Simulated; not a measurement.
# Nb2SnC: one candidate structure

Aim: relax Nb2SnC from this start, structure listed in a database for this formula (P6_3/mmc, No. 194), and see where it ends.

Method: DFT PBE, scalar-relativistic, plane waves, PAW.

1 further run of the same task is left out (it didn't finish).

Symmetry: P6_3/mmc, No. 194, hexagonal system. Conventional cell: a = 3.283 Å, b = 3.283 Å, c = 13.769 Å, α = 90.00°, β = 90.00°, γ = 120.00°. Nb (site symmetry 3m) is surrounded by 3 C at 2.22 Å. Around Sn (site symmetry -6m2) lie 6 Nb at 2.98 Å and 6 Sn at 3.28 Å. C (site symmetry -3m) has 6 Nb at 2.22 Å as nearest neighbours.

Coordinates:

```cif
data_structure
_symmetry_space_group_name_H-M 'P 1'
_symmetry_Int_Tables_number 1
_cell_length_a 3.2832
_cell_length_b 3.2832
_cell_length_c 13.7686
_cell_angle_alpha 90.000
_cell_angle_beta 90.000
_cell_angle_gamma 120.000
_cell_volume 128.53
loop_
_atom_site_label
_atom_site_type_symbol
_atom_site_fract_x
_atom_site_fract_y
_atom_site_fract_z
_atom_site_occupancy
Nb1 Nb 0.33333 0.66667 0.08332 1
Nb2 Nb 0.33333 0.66667 0.41668 1
Nb3 Nb 0.66667 0.33333 0.58332 1
Nb4 Nb 0.66667 0.33333 0.91668 1
Sn1 Sn 0.33333 0.66667 0.75000 1
Sn2 Sn 0.66667 0.33333 0.25000 1
C1 C 0.00000 0.00000 0.00000 1
C2 C 0.00000 0.00000 0.50000 1
```

The structure above is the start of the run; the results belong to its end.

Formation energies count from the elements, computed with the same settings in runs not shown here.

```
                          quantity                                                                        value
                              cell  a = 3.267 Å, b = 3.267 Å, c = 13.893 Å, α = 90.00°, β = 90.00°, γ = 120.00°
                       space group                                                           P6_3/mmc (No. 194)
                            volume                                                                16.05 Å³/atom
                   gap on the mesh                                                                 none (metal)
formation energy from the elements                                                               -0.449 eV/atom
```

The space group stayed P6_3/mmc, and from the first guess the volume went from 16.07 to 16.05 Å³/atom. With -0.45 eV/atom it lies under the elements, which doesn't yet make it stable against other compounds of them.

**Question.** Which input and command would start the relaxation behind these results?

The input that was run (others would do too):

The input, input.yaml:

```yaml
crystal:
  lattice:
    - [3.2832070688, 0.0, 0.0]
    - [-1.6416035344, 2.8433407275, 0.0]
    - [0.0, 0.0, 13.76861158]
  atoms:
    - { symbol: Nb, position: [0.33333333, 0.66666667, 0.08331571] }
    - { symbol: Nb, position: [0.33333333, 0.66666667, 0.41668429] }
    - { symbol: Nb, position: [0.66666667, 0.33333333, 0.58331571] }
    - { symbol: Nb, position: [0.66666667, 0.33333333, 0.91668429] }
    - { symbol: Sn, position: [0.33333333, 0.66666667, 0.75] }
    - { symbol: Sn, position: [0.66666667, 0.33333333, 0.25] }
    - { symbol: C, position: [0.0, 0.0, 0.0] }
    - { symbol: C, position: [0.0, 0.0, 0.5] }
basis:
  ecutwfc: 420
kpoints:
  mp_grid: { grid: [12, 12, 4] }
hamiltonian:
  xc: pbe
scf:
  occupations: { method: gaussian, width: 0.1 }
output:
  forces: true
  stress: true
  eigenvalues: true
relax:
  adjacent_minimum: "off"
  f_tol: 0.01
  max_steps: 80
  cell: { stress_tol: 0.05 }
```

The run is started by

```
$ dft run input.yaml --threads 1 --pin off --max-ram 2560MiB --backend cpu --events-out ev --progress --plain --runs-dir out
```

Cost: 3 timed runs behind this (inputs of 8 atoms; 1 unconverged or failed) lasted 9.5 s to 2.8 min of wall time each, on one thread of Intel Xeon at 2.7 GHz. Of these: PBE single point, 9.5 s; PBE cell relaxation, 2.8 min. Each time covers all that its run computed. The hosts were shared, so the times are rough. The program was a development build.
